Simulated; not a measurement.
## La: computed DOS

```cif
data_structure
_symmetry_space_group_name_H-M 'P 1'
_symmetry_Int_Tables_number 1
_cell_length_a 3.7963
_cell_length_b 3.7963
_cell_length_c 12.0413
_cell_angle_alpha 90.000
_cell_angle_beta 90.000
_cell_angle_gamma 120.000
_cell_volume 150.29
loop_
_atom_site_label
_atom_site_type_symbol
_atom_site_fract_x
_atom_site_fract_y
_atom_site_fract_z
_atom_site_occupancy
La1 La 0.00000 0.00000 0.00000 1
La2 La 0.00000 0.00000 0.50000 1
La3 La 0.33333 0.66667 0.25000 1
La4 La 0.66667 0.33333 0.75000 1
```

The runs use the primitive cell with vectors (3.796, 0.000, 0.000), (-1.898, 3.288, 0.000), (0.000, 0.000, 12.041) Å, to which the k mesh refers.

The conventional cell has a = 3.796 Å, b = 3.796 Å, c = 12.041 Å, α = 90.00°, β = 90.00°, γ = 120.00°. La (atom 1) has 12 La at 3.72 to 3.80 Å as nearest neighbours. La (atom 3) is surrounded by 12 La at 3.72 to 3.80 Å.

The cell is the one relaxed in the Materials Project (mp-26), not relaxed further here; entries there can be hypothetical.

Spin–orbit coupling is left out, though it moves levels of the heavy atoms by tenths of an eV or more.

Computed with an electronic-structure code, DFT, r2SCAN, all-electron LAPW, scalar-relativistic.

Numerical set-up: a Γ-centred 11×11×3 k mesh, Fermi–Dirac smearing of 0.03 eV, basis error target 0.5 meV/atom, no spin polarisation.

Which of the resolved shells contributes most within 0.3 eV of the Fermi level?

La 5d, with 80 % of all states there; La 4f follows with 10 %.

Where is the centre of the filled La 5d states between -14 eV and the top of the filled states?

-0.85 eV from the Fermi level.

Tabulate the density of states.

States per eV and cell, averaged over 0.6 eV, from -3.4 to 1.2 eV, with energies (bin centres) from the Fermi level; empty bins are left out. The partial columns, the largest 3 alone, are projections on Löwdin-orthogonalised atomic shells (those that the program's projection atoms carry: the occupied ones and, for some elements, an empty d or f shell; other empty shells have no column), summed over atoms of an element. Weights on diffuse s and p shells depend on that basis and aren't pure angular character.
| E (eV) | total | La 5d | La 6s | La 4f |
| --- | --- | --- | --- | --- |
| -3.2 | 0.11 | 0.00 | 0.09 | 0.00 |
| -2.6 | 0.38 | 0.01 | 0.31 | 0.00 |
| -2.0 | 1.51 | 0.67 | 0.72 | 0.01 |
| -1.4 | 6.80 | 5.00 | 1.40 | 0.11 |
| -0.8 | 6.48 | 5.40 | 0.63 | 0.21 |
| -0.2 | 5.53 | 4.62 | 0.30 | 0.38 |
| 0.4 | 6.37 | 4.74 | 0.42 | 0.94 |
| 1.0 | 7.82 | 5.09 | 0.49 | 1.86 |

The run behind this (4 atoms in its input) needed 2.2 min of wall time on one thread (processor not recorded). The program was a development build.
